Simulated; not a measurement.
A first try at a comparison of magnetic orders of CrIr3, space group Pm-3m, using the DFT code, driven from Python.

The cells in order, each with its output:

In [1]:
```python
import dft as az
import numpy as np
```

In [2]:
```python
def count_gap(report):
    # lowest empty less highest filled band, counting bands; zero where they overlap
    return max(report.get("gap_by_band_count_ev") or 0.0, 0.0)
```

In [3]:
```python
CELL = [
    [7.62827, 0.0, 0.0],
    [0.0, 3.81414, 0.0],
    [0.0, 0.0, 3.81414],
]
ATOMS = [
    ("Cr", [0.0, 0.0, 0.0]),
    ("Ir", [0.0, 0.5, 0.5]),
    ("Ir", [0.25, 0.5, 0.0]),
    ("Ir", [0.25, 0.0, 0.5]),
    ("Cr", [0.5, 0.0, 0.0]),
    ("Ir", [0.5, 0.5, 0.5]),
    ("Ir", [0.75, 0.5, 0.0]),
    ("Ir", [0.75, 0.0, 0.5]),
]
```

In [4]:
```python
def with_moments(moments):
    crystal = az.Crystal(lattice=az.Lattice.of(CELL))
    for (symbol, position), moment in zip(ATOMS, moments):
        crystal = crystal.atom(symbol, position, moment=moment or None)
    return crystal
```

In [5]:
```python
orders = {
    "FM": [2.4, 0, 0, 0, 2.4, 0, 0, 0],
    "AFM": [2.4, 0, 0, 0, -2.4, 0, 0, 0],
}
```

In [6]:
```python
rows = []
for label, moments in orders.items():
    calc = (
        with_moments(moments).calculation()
        .kpoints(mesh=(4, 7, 7))
        .functional("PBEsol")
        .basis(470)
        .occupations("cold", width=0.1)
        .spin("collinear")
        .band_table()
    )
    data = calc.report
    rows.append((label, data["free_energy_ev"], data["magnetization_mub"], data["absolute_magnetization_mub"], max(abs(m) for m in data["site_moments_mub"]), count_gap(data)))
    print(label, "site moments:", [round(m, 2) for m in data["site_moments_mub"]])
```
```text
Traceback (most recent call last):
  File "<cell 6>", line 12, in <module>
    data = calc.report
           ^^^^^^^^^^^
AttributeError: 'Calculation' object has no attribute 'report'
```

Why does it end like this?

The fault: the calculation is never run. The change:

```diff
--- before
+++ after
@@
     )
-    data = calc.report
+    data = calc.run(threads=1, backend="cpu").report
     rows.append((label, data["free_energy_ev"], data["magnetization_mub"], data["absolute_magnetization_mub"], max(abs(m) for m in data["site_moments_mub"]), count_gap(data)))
```

Run as a notebook:

(earlier cells as before)

**Cell 6**
```python
rows = []
for label, moments in orders.items():
    calc = (
        with_moments(moments).calculation()
        .kpoints(mesh=(4, 7, 7))
        .functional("PBEsol")
        .basis(470)
        .occupations("cold", width=0.1)
        .spin("collinear")
        .band_table()
    )
    data = calc.run(threads=1, backend="cpu").report
    rows.append((label, data["free_energy_ev"], data["magnetization_mub"], data["absolute_magnetization_mub"], max(abs(m) for m in data["site_moments_mub"]), count_gap(data)))
    print(label, "site moments:", [round(m, 2) for m in data["site_moments_mub"]])
```
Output:
```text
FM site moments: [1.68, -0.17, -0.17, -0.17, 1.68, -0.17, -0.17, -0.17]
RunWarning: the run takes no state from an SCF along what the orbitals of the run's state read of its open shells (or to have them read: on a GPU, or by another smearing), with the run's symmetry operations kept and the antiferromagnet's anti-translation given up: moments that the deck types opposite to one another are not so in the state on which it closed, which lies 0.2106 eV lower by the [...]
AFM site moments: [1.24, -0.03, -0.0, -0.0, -1.24, 0.03, 0.0, 0.0]
```

**Cell 7**
```python
plain = with_moments([0] * len(ATOMS)).calculation()
plain = plain.kpoints(mesh=(4, 7, 7))
plain = plain.functional("PBEsol")
plain = plain.basis(470)
plain = plain.occupations("cold", width=0.1)
plain = plain.band_table()
data = plain.run(threads=1, backend="cpu").report
rows.append(("NM", data["free_energy_ev"], 0.0, 0.0, 0.0, count_gap(data)))
```

**Cell 8**
```python
lowest = min(row[1] for row in rows)
rows = [(row[0], 1000 * (row[1] - lowest) / 2, *row[2:]) for row in sorted(rows, key=lambda row: row[1])]
print("         order  meV/magnetic atom         net muB    absolute muB  largest site muB  gap by band count eV")
for row in rows:
    print(f"{str(row[0]):>14s}  {row[1]:17.2f}  {row[2]:14.3f}  {row[3]:14.3f}  {row[4]:16.3f}  {row[5]:20.3f}")
print("lowest of these starts:", rows[0][0])
```
Output:
```text
         order  meV/magnetic atom         net muB    absolute muB  largest site muB  gap by band count eV
            FM               0.00           2.405           4.661             1.677                 0.000
           AFM             106.66           0.000           2.905             1.240                 0.000
            NM             162.82           0.000           0.000             0.000                 0.000
lowest of these starts: FM
```

Reading the output:
- Other magnetic orders than the one started from may lie lower.
- For a metal this k-point mesh is coarse: on a finer one energies can move by several to tens of meV an atom and pressures by half a GPa or more, differences at one mesh by less.
- A gap by band count of zero or less means overlapping bands, a metal.
- This cell is a computed structure, which may not be the phase found in nature.
- Gaps and levels are Kohn-Sham values on a finite set of k-points, without spin-orbit coupling.
- Warnings are shown shortened and without file and line.
- Each row is the state reached from that start at the given structure, not necessarily the lowest of its order; other orders weren't tried.
- Run time: 10 min on 1 thread of Intel(R) Xeon(R) Platinum 8259CL CPU @ 2.50GHz (Skylake/Cascade Lake) (shared host), peak memory 2.1 GiB.

(Lines on the test bed's own set-up are left out of the output.)
